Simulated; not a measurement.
## Li2O: the effect of functional

Li2O:

```
O Li
1.0
     0.00000    2.37249    2.37249
     2.37249    0.00000    2.37249
     2.37249    2.37249    0.00000
O Li
1 2
Direct
  0.00000 0.00000 0.00000
  0.25000 0.25000 0.25000
  0.75000 0.75000 0.75000
```

The cell comes from a database or a generator and needn't be the stable form of this composition.

The cell isn't the ideal one: volume scaled by 1.06.

Alike in all runs:

| Property | Result |
| --- | --- |
| Program | unnamed code |
| Task | single point |
| Potentials or basis | all-electron LAPW, scalar-relativistic |
| Basis error allowed | 0.002 eV/atom |
| k mesh | 10 × 10 × 10 |
| Occupations | fermi-dirac, width 0.05 eV |
| Spin | no spin polarisation |

Q: One run gave: gap on the mesh 4.66 eV; pressure -11.1 GPa. Which functional did it use?
A. LDA
B. r2SCAN
C. PBEsol

A: A.

```tsv
functional	cutoff	gap on the mesh (eV)	pressure (GPa)
LDA	243 eV (chosen from the basis error)	4.66	-11.1
PBEsol	243 eV (chosen from the basis error)	4.59	-7.3
r2SCAN	244 eV (chosen from the basis error)	5.37	-7.8
```

A k mesh can miss the band edges.

Runs at the PBE level aren't shown here.

Wall-clock times with 3 atoms in the input: LDA single point, 1.2 s; PBEsol single point, 1.3 s; r2SCAN single point, 1.6 s. They ran on 2 threads of Intel Xeon 6975P-C (Granite Rapids). The times give a sense of scale, and aren't a controlled comparison. The hosts were shared, and the program was a development build.
